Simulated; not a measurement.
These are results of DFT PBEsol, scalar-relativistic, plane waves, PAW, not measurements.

Plane waves to 420 eV, a k mesh through Γ of 10×10×10 on the computed 4-atom cell and Gaussian smearing (0.10 eV); no spin polarisation.

```xyz
4
Lattice="0.0000 3.6660 3.6660 3.6660 0.0000 3.6660 3.6660 3.6660 0.0000" Properties=species:S:1:pos:R:3 pbc="T T T"
Na    0.0000    0.0450    0.0000
Na    1.8330    1.8330    1.8330
In    3.6660    3.6660    3.6660
In    5.4990    5.4990    5.4990
```

Is this geometry at equilibrium? Which atom feels the largest force?

It isn't. Atom 1 (Na) feels (0.00, -0.08, 0.00) eV/Å, 0.081 eV/Å in size.

Give all forces and the stress.

```
atom Fx Fy Fz
 Na1  0.000  -0.081  0.000
 Na2  0.000   0.028  0.000
 In3  0.000   0.010  0.000
 In4  0.000   0.043  0.000
```
Stress (GPa, compression positive):
```
-0.20  0.00 -0.02
 0.00 -0.21  0.00
-0.02  0.00 -0.20
```

Timing: the PBEsol single point behind this (4 atoms in its input) took 18 s (wall time) on one thread (processor not recorded). The program was a development build.
